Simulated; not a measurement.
Here is a calculation.

Contents of input.yaml:

```yaml
crystal:
  lattice:
    - [2.83, 0.0, 0.0]
    - [0.0, 2.83, 0.0]
    - [0.0, 0.0, 3.66]
  atoms:
    - { symbol: Pt, position: [0.5, 0.5, 0.5] }
    - { symbol: Mn, position: [0.0, 0.0, 0.0], spin: 4.0 }
hamiltonian:
  xc: pbesol
  pseudopotentials: { kind: paw }
magnetization:
  spin_polarized: true
kpoints:
  mp_grid: { grid: [9, 9, 7] }
scf:
  occupations: { method: fermi_dirac, width: 0.05 }
output:
  forces: true
  stress: true
  eigenvalues: true
relax:
  f_tol: 0.01
  max_steps: 40
  cell: { stress_tol: 0.05 }
```

Potentials or basis: built-in PAW.

The run is started by

```console
$ dft run input.yaml --threads 2 --pin off --max-ram 5632MiB --backend cpu --events-out ev --progress --plain --runs-dir out
```

**Question.** What does it give for the space group after relaxing (to 0.05 Å)?

**Answer.** P4/mmm (No. 123).

**Question.** What does it give for the absolute moment?

**Answer.** 4.40 μB per cell.

The path:
| step | energy change (eV) | largest force (eV/Å) | volume (Å³) |
| --- | --- | --- | --- |
| 1 | 0.0000 | 0.0000 | 29.31 |
| 2 | -0.0148 | 0.0000 | 28.27 |
| 3 | -0.0224 | 0.0000 | 28.64 |
| 4 | -0.0308 | 0.0000 | 28.93 |
| 5 | -0.0315 | 0.0000 | 28.90 |
| 6 | -0.0315 | 0.0000 | 28.91 |
| 7 | -0.0314 | 0.0000 | 28.91 |

Caveat: the plane-wave basis is chosen anew once the cell has moved, so the energies of steps on either side of that aren't comparable; the PAW data sets come from PBE, with cores solved anew for the run's functional, which leaves a small shift of forces and pressure. The run has no spin-orbit coupling, so splittings on Pt are missing.
